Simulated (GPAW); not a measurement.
# SnS (Cmcm) in GPAW: further runs

Aim: see how the results for SnS move with the level of theory and the settings. Levels: PBE, LDA. Tasks: single point.

Program: GPAW 26.7.0. These are calculated values, not measurements. Logs are shortened: lines on timing, memory, paths and dates and some standing lists are left out, and cuts for length are marked. The log counts tension as positive stress, the text compression.

## (1) The crystal as given

It takes space group Cmcm (No. 63, orthorhombic). Conventional cell: a = 4.148 Å, b = 11.480 Å, c = 4.177 Å, α = 90.00°, β = 90.00°, γ = 90.00°. Around Sn (site symmetry m2m) lie 5 S at 2.63 to 2.96 Å. S (site symmetry m2m) has 5 Sn at 2.63 to 2.96 Å as nearest neighbours.

Measurements of this composition are mostly on another form, of space group No. 62.

## (2) Single point, PBE

File run.py:

```python
from ase import Atoms
from ase.dft.bandgap import bandgap
from ase.io import write
from ase.units import GPa
from gpaw import GPAW, PW

atoms = Atoms(['Sn', 'Sn', 'S', 'S'],
              cell=[[2.074, -5.74, 0.0],
                    [2.074, 5.74, 0.0],
                    [0.0, 0.0, 4.177]],
              scaled_positions=[[0.12, 0.88, 0.75],
                                [0.88, 0.12, 0.25],
                                [0.349, 0.651, 0.75],
                                [0.651, 0.349, 0.25]],
              pbc=True)

calc = GPAW(mode=PW(450),
            xc='PBE',
            kpts={'size': (6, 6, 5), 'gamma': True},
            occupations={'name': 'fermi-dirac', 'width': 0.05},
            nbands=33,
            maxiter=120,
            txt='gpaw.txt')
atoms.calc = calc
energy = atoms.get_potential_energy()
forces = atoms.get_forces()
stress = atoms.get_stress()
calc.write('gs.gpw')
write('result.traj', atoms)
print(f'Energy: {energy:.6f} eV')
print('Forces (eV/A):')
print(forces.round(4))
print('Stress (GPa):', (stress / GPa).round(3))
print('Fermi level:', round(calc.get_fermi_level(), 4), 'eV')
print(f'Gap: {bandgap(calc)[0]:.4f} eV, direct: {bandgap(calc, direct=True)[0]:.4f} eV')
```

Potentials or basis: GPAW PAW data sets (gpaw-data 1.2.1), pw.

Command:

```
$ OMP_NUM_THREADS=1 python run.py
```

gpaw.txt:

```text
__  _  _
 | _ |_)|_||  |
 |__||  | ||/\| - 26.7.0

Input parameters:
  mode=PW(ecut=450.00000000000006),
  kpts=MonkhorstPack(size=(6, 6, 5), gamma=True),
  maxiter=120,
  nbands=33,
  occupations=Occupations(name='fermi-dirac', width=0.05),
  xc=XC(name='PBE')

Diagonalizing LCAO Hamiltonian
Converting LCAO to pw mode

             Sn
           S

         S
       Sn

Atoms  # Å, Bohr magnetons
|   | symbol |        x |         y |        z |    initial magnetic moments |
|---|--------|----------|-----------|----------|-----------------------------|
| 0 |     Sn | 2.074000 |  4.362400 | 3.132750 | ( 0.0000,  0.0000,  0.0000) |
| 1 |     Sn | 2.074000 | -4.362400 | 1.044250 | ( 0.0000,  0.0000,  0.0000) |
| 2 |      S | 2.074000 |  1.733480 | 3.132750 | ( 0.0000,  0.0000,  0.0000) |
| 3 |      S | 2.074000 | -1.733480 | 1.044250 | ( 0.0000,  0.0000,  0.0000) |

Unit cell  # Å
| periodic |        x |         y |        z |  lengths |     angles |
|----------|----------|-----------|----------|----------|------------|
|      yes | 2.074000 | -5.740000 | 0.000000 | 6.103202 |  90.000000 |
|      yes | 2.074000 |  5.740000 | 0.000000 | 6.103202 |  90.000000 |
|      yes | 0.000000 |  0.000000 | 4.177000 | 4.177000 | 140.267987 |

Number of symmetries: 4
Symmetry operations  # r_c * U_cc + t_c -> r_c
|   | kind |            matrix            |
|---|------|------------------------------|
| 0 |  E   |  1, 0, 0,  0, 1, 0,  0, 0, 1 |
| 1 |  C2  |  0, 1, 0,  1, 0, 0,  0, 0,-1 |
| 2 |  σ   |  0,-1, 0, -1, 0, 0,  0, 0, 1 |
| 3 |  i   | -1, 0, 0,  0,-1, 0,  0, 0,-1 |

BZ-sampling:
  Number of BZ points: 180
  Number of IBZ points: 55

  Monkhorst-Pack size: [6, 6, 5]
  Monkhorst-Pack shift: [0.08333333333333333, 0.08333333333333333, 0.0]

K-points  # in reciprocal-cell coordinates
|     |                                coordinates |     weight |
|-----|--------------------------------------------|------------|
|   0 | (  0.00000000,   0.00000000,   0.00000000) | 0.00555556 |
|   1 | (  0.00000000,   0.00000000,   0.20000000) | 0.01111111 |
|   2 | (  0.00000000,   0.00000000,   0.40000000) | 0.01111111 |
|   3 | (  0.16666667,  -0.16666667,  -0.40000000) | 0.01111111 |
|   4 | (  0.16666667,  -0.16666667,  -0.20000000) | 0.01111111 |
|   5 | (  0.16666667,  -0.16666667,   0.00000000) | 0.01111111 |
|   6 | (  0.16666667,  -0.16666667,   0.20000000) | 0.01111111 |
|   7 | (  0.16666667,  -0.16666667,   0.40000000) | 0.01111111 |
|   8 | (  0.16666667,   0.00000000,  -0.40000000) | 0.02222222 |
|   9 | (  0.16666667,   0.00000000,  -0.20000000) | 0.02222222 |
| ... |                                            |            |
|  54 | (  0.50000000,   0.50000000,   0.40000000) | 0.01111111 |

Plane wave coefficients: 2171
Cutoff: 450.00000000000006 eV

Spin-components: 1 (collinear spins)
Bands:           33
Projectors:      22
Spin-degeneracy: 2
Datatype:        complex128

Parallelization:
  kpt:    1
  domain: 1
  band:   1

Density:
  Valence electrons: 40.0
  Components: 1
  Grid points: [30 30 21]
  Charge: 0.0  # |e|

Potential:
  Grid points: [30 30 21]

species:
  Sn:
    name:    Tin
    Z:       50.0
    valence: 14
    core:    36
    charge:  0.0  # [|e|]
    compensation charges:
      type: gauss
      rc: 0.38  # [Å]
      lmax: 2
    cutoffs:
      filter: 2.23  # [Å]
      core: 2.35  # [Å]
    projectors
    | kind |    occ | energy [eV] | rcut [Å] |
    |------|--------|-------------|----------|
    |   5s |  2.000 |     -10.538 |    1.201 |
    |   5p |  2.000 |      -3.696 |    1.270 |
    |   4d | 10.000 |     -25.845 |    1.185 |
    |    s |        |      16.674 |    1.201 |
    |    p |        |      23.515 |    1.270 |
    |    d |        |       1.367 |    1.185 |

    Using partial waves for Sn as LCAO basis

  S:
    name:    Sulfur
    Z:       16.0
    valence: 6
    core:    10
    charge:  0.0  # [|e|]
    compensation charges:
      type: gauss
      rc: 0.24  # [Å]
      lmax: 2
    cutoffs:
      filter: 1.77  # [Å]
      core: 1.66  # [Å]
    projectors
    | kind |    occ | energy [eV] | rcut [Å] |
    |------|--------|-------------|----------|
    |   3s |  2.000 |     -17.254 |    0.974 |
    |   3p |  4.000 |      -7.008 |    0.979 |
    |    s |        |       9.957 |    0.974 |
    |    p |        |      20.203 |    0.979 |
    |    d |        |       0.000 |    0.900 |

    Using partial waves for S as LCAO basis

Reference energy: -357736.626409  # eV

eigensolver:
  PPCG
  Converge bands: occupied
  niter=2

density mixing:
  MSR1-Mixer
  Pratt-step length: 0.05
  Maximum mixing coefficient: 0.75
  Old densities: 10
  SVD Regularization: 0.005
  Good broyden scale: 1.0
  Trust region scale: 1.0
  Backstep threshold: 4.0
  History deletion threshold: 6.0
  Fourier metric: weight=20.0, sigma=0.015

occupation numbers:
  Fermi-Dirac:
    width: 0.0500  # eV

poisson solver:
  ecut: 3600.0000000000005  # eV

xc functional:
  name: PBE with 2 nearest neighbor stencil

convergence criteria:
- Maximum [total energy] change in last 3 cyles: 0.0005 eV / valence electron
- Maximum integral of absolute [dens]ity change: 0.0001 electrons / valence electron
- Maximum integral of absolute [eigenst]ate change: 4e-08 eV^2 / valence electron
maximum number of iterations: 120

SCF iterations
|iter     | |      energy | eigst |  dens |
|---------|-|-------------|-------|-------|
|iter:   1| |  -18.574255 | -0.08 |       |
|iter:   2| |  -18.417462 | -1.94 | -1.21 |
|iter:   3| |  -17.908507 | -1.84 | -1.26 |
|iter:   4| |  -17.908365 | -2.99 | -1.83 |
|iter:   5| |  -17.907529c| -3.73 | -2.20 |
|iter:   6| |  -17.907596c| -4.53 | -2.57 |
|iter:   7| |  -17.907620c| -5.93 | -3.34 |
|iter:   8| |  -17.907622c| -7.19 | -3.91 |
|iter:   9| |  -17.907622c| -7.61c| -4.64c|

Converged in 9 steps
Energy contributions relative to reference atoms: (reference = -357736.626409)

Energy contributions:
  Kinetic:          18.851578
  Coulomb:         -20.455286
  Zero:              0.139960
  External:          0.000000
  Xc:              -16.443871
  Entropy:          -0.000008
  Spinorbit:         0.000000
  ----------------------------
  Free energy:     -17.907626
  Extrapolated:    -17.907622

dipole moment: (0.000006, 0.000000, 0.000006)  # |e|*Ang

Fermi level: 5.851
Eigenvalues  # (at kpt = [0.000, 0.000, 0.000])
| band index |      eig [eV] | occ [0-2] |
|------------|---------------|-----------|
|          0 |       -15.728 |     2.000 |
|        ... |               |           |
|         12 |        -0.251 |     2.000 |
|         13 |         0.009 |     2.000 |
|         14 |         1.138 |     2.000 |
|         15 |         2.122 |     2.000 |
|         16 |         2.552 |     2.000 |
|         17 |         3.394 |     2.000 |
[... 8 lines left out ...]
|         26 |        11.321 |     0.000 |
|         27 |        11.929 |     0.000 |
|        ... |               |           |
|         32 |        15.516 |     0.000 |

Gap: 0.799 eV
Transition (v -> c):
  (s=0, k=39, n=19, [0.50, 0.00, 0.00]) -> (s=0, k=52, n=20, [0.50, 0.50, 0.00])
Direct/indirect transitions are different
Direct gap: 1.244 eV
Transition at: (s=0, k=52, n=19, [0.50, 0.50, 0.00])

Forces  # eV/Ang
|       x |        y |        z |
|---------|----------|----------|
| 0.00000 | -0.43080 |  0.00013 |  # Sn   0
| 0.00000 |  0.43080 | -0.00013 |  # Sn   1
| 0.00000 |  0.05014 | -0.00004 |  # S    2
| 0.00000 | -0.05014 |  0.00004 |  # S    3

Stress tensor  # eV/Ang^3
|        x |         y |         z |
|----------|-----------|-----------|
| 0.018645 |  0.000000 |  0.000000 |
| 0.000000 |  0.009689 | -0.000000 |
| 0.000000 | -0.000000 |  0.019048 |

# Writing to gs.gpw (mode='')
```

Wall time 43 s (1 thread of Intel Xeon 6975P-C (Granite Rapids), shared host); peak memory 0.24 GiB.

Results:

```yaml
Free_energy: -17.9076 eV
Pressure: -2.5 GPa
Largest_force: 0.431 eV/Å
Band_gap_on_the_k_mesh: 0.80 eV, indirect (least direct gap 1.24 eV)
```

Forces on the atoms (eV/Å):
```
Sn   0.000 -0.431  0.000
Sn   0.000  0.431  0.000
S    0.000  0.050  0.000
S    0.000 -0.050  0.000
```

Caveat: the cutoff is short for stress and forces, so pressures can be off by a GPa or more; spin-orbit coupling is left out, which moves the levels of the heavy elements; an odd mesh through Γ misses points on the zone boundary, where band edges often lie; the cell was measured hot, at 905 K; the program warned that so skewed a cell can give wrong results.

## (3) Single point, LDA

run.py: that of step 2 with these lines changed.

```diff
@@ -17,3 +17,3 @@
 calc = GPAW(mode=PW(450),
-            xc='PBE',
+            xc='LDA',
             kpts={'size': (6, 6, 5), 'gamma': True},
```

Potentials or basis: the program's PAW data sets (release 1.2.1) made for this functional, pw.

Command:

```
$ OMP_NUM_THREADS=1 python run.py
```

It took 53 s on 1 thread of Intel Xeon Platinum 8488C (Sapphire Rapids), shared host; peak memory 0.24 GiB.

It converged, with:

```
Free energy            : -20.3706 eV
Pressure               : -7.0 GPa
Largest force          : 0.574 eV/Å
Band gap on the k mesh : 0.76 eV, indirect (least direct gap 1.12 eV)
```

Forces on the atoms (eV/Å):
```
Sn   0.000 -0.574  0.000
Sn   0.000  0.574  0.000
S    0.000  0.164  0.000
S    0.000 -0.164  0.000
```

Stress tensor (GPa, compression positive):
```
-7.37  0.00  0.00
 0.00 -6.06  0.00
 0.00  0.00 -7.48
```

Levels at points of the mesh, in eV from the valence-band top:
```tsv
k point	band 18	band 19	band 20	band 21	band 22	band 23
(0.00, 0.00, 0.00)	-1.93	-1.44	-0.30	4.02	4.04	4.24
(0.50, 0.00, 0.00)	-1.48	-0.56	0.00	1.59	1.64	1.68
(0.50, 0.50, 0.00)	-1.74	-1.42	-0.36	0.76	3.52	4.17
```

Caveat: the cutoff is short for stress and forces, so pressures can be off by a GPa or more; spin-orbit coupling is left out, which moves the levels of the heavy elements; an odd mesh through Γ misses points on the zone boundary, where band edges often lie; the cell was measured hot, at 905 K; the program warned that so skewed a cell can give wrong results.
